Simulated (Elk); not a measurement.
**Co: computed DOS**

Space group P-3m1 (No. 164). a = 2.487 Å, b = 2.487 Å, c = 4.063 Å, α = 90.00°, β = 90.00°, γ = 120.00°
```
atom  site  symmetry       x       y       z
  Co    2d       3m.  0.6667  0.3333  0.2599
```

The runs use the primitive cell with vectors (2.487, 0.000, 0.000), (-1.244, 2.154, 0.000), (0.000, 0.000, 4.063) Å, to which the k mesh refers.

The cell is the one relaxed in the Materials Project (mp-1271142), not relaxed further here; entries there can be hypothetical.

Runs of this kind can end on a higher state of the open shell or of the magnetic order, so this needn't be the ground state of the method.

Computed with Elk 11.2.3 with local patches, DFT, PBE, all-electron APW+lo, Dirac cores, scalar-relativistic bands.

Numerical set-up: a Γ-centred 13×13×7 k mesh, Fermi–Dirac smearing of 0.0816 eV, R·Kmax = 8 on the mean sphere radius, lmax = 10, spin-polarised from start moments Co1 up, Co2 up, ending with a cell moment of 3.22 μB; no run of a second program bears this one out, and levels, gaps and moments can depend on Elk's basis and start.

States per eV and cell, averaged over 0.4 eV, from -5.9 to 3.9 eV, with energies (bin centres) from the Fermi level; empty bins are left out. The partial columns, the largest 4 alone, are parts inside the muffin-tin spheres by angular momentum, or the part between the spheres (interstitial), summed over atoms of an element and both spins.

| E (eV) | spin-up | spin-down | Co d | interstitial | Co p | Co s |
| --- | --- | --- | --- | --- | --- | --- |
| -5.8 | 0.25 | 0.17 | 0.06 | 0.20 | 0.04 | 0.12 |
| -5.4 | 0.45 | 0.21 | 0.20 | 0.27 | 0.05 | 0.14 |
| -5.0 | 0.93 | 0.26 | 0.55 | 0.40 | 0.06 | 0.17 |
| -4.7 | 1.44 | 0.35 | 1.04 | 0.50 | 0.08 | 0.17 |
| -4.3 | 1.66 | 0.59 | 1.45 | 0.56 | 0.09 | 0.14 |
| -3.9 | 1.66 | 0.82 | 1.71 | 0.56 | 0.10 | 0.11 |
| -3.5 | 1.90 | 1.06 | 2.14 | 0.61 | 0.12 | 0.08 |
| -3.1 | 1.75 | 1.26 | 2.30 | 0.55 | 0.11 | 0.05 |
| -2.7 | 2.68 | 1.39 | 3.32 | 0.58 | 0.13 | 0.03 |
| -2.3 | 3.02 | 1.73 | 3.89 | 0.65 | 0.17 | 0.03 |
| -2.0 | 2.23 | 1.34 | 2.96 | 0.46 | 0.13 | 0.02 |
| -1.6 | 1.87 | 1.37 | 2.82 | 0.32 | 0.08 | 0.01 |
| -1.2 | 2.24 | 2.43 | 4.14 | 0.41 | 0.10 | 0.02 |
| -0.8 | 3.11 | 2.73 | 5.31 | 0.40 | 0.10 | 0.02 |
| -0.4 | 1.33 | 2.00 | 2.97 | 0.26 | 0.08 | 0.02 |
| 0.0 | 0.32 | 1.32 | 1.42 | 0.15 | 0.05 | 0.02 |
| 0.4 | 0.32 | 1.61 | 1.71 | 0.15 | 0.05 | 0.02 |
| 0.7 | 0.32 | 2.22 | 2.31 | 0.16 | 0.06 | 0.02 |
| 1.1 | 0.30 | 3.00 | 3.04 | 0.16 | 0.06 | 0.03 |
| 1.5 | 0.27 | 1.09 | 1.14 | 0.13 | 0.07 | 0.03 |
| 1.9 | 0.26 | 0.45 | 0.47 | 0.13 | 0.08 | 0.03 |
| 2.3 | 0.25 | 0.39 | 0.38 | 0.14 | 0.09 | 0.03 |
| 2.7 | 0.23 | 0.35 | 0.32 | 0.14 | 0.09 | 0.03 |
| 3.1 | 0.23 | 0.32 | 0.27 | 0.15 | 0.09 | 0.03 |
| 3.4 | 0.24 | 0.28 | 0.24 | 0.15 | 0.10 | 0.03 |
| 3.8 | 0.23 | 0.26 | 0.21 | 0.15 | 0.10 | 0.03 |

**Question.** Which of the resolved shells contributes most within 0.3 eV of the Fermi level?

**Answer.** Co d, with 87 % of all states there; Co p follows with 3 %.

**Question.** Where is the centre of the filled Co d states between -15 eV and the top of the filled states?

**Answer.** -2.13 eV from the Fermi level.

The Elk run behind this (2 atoms in its input) took 7.9 min of wall time on one thread (processor not recorded). Launch command: `OMP_NUM_THREADS=1 elk`.
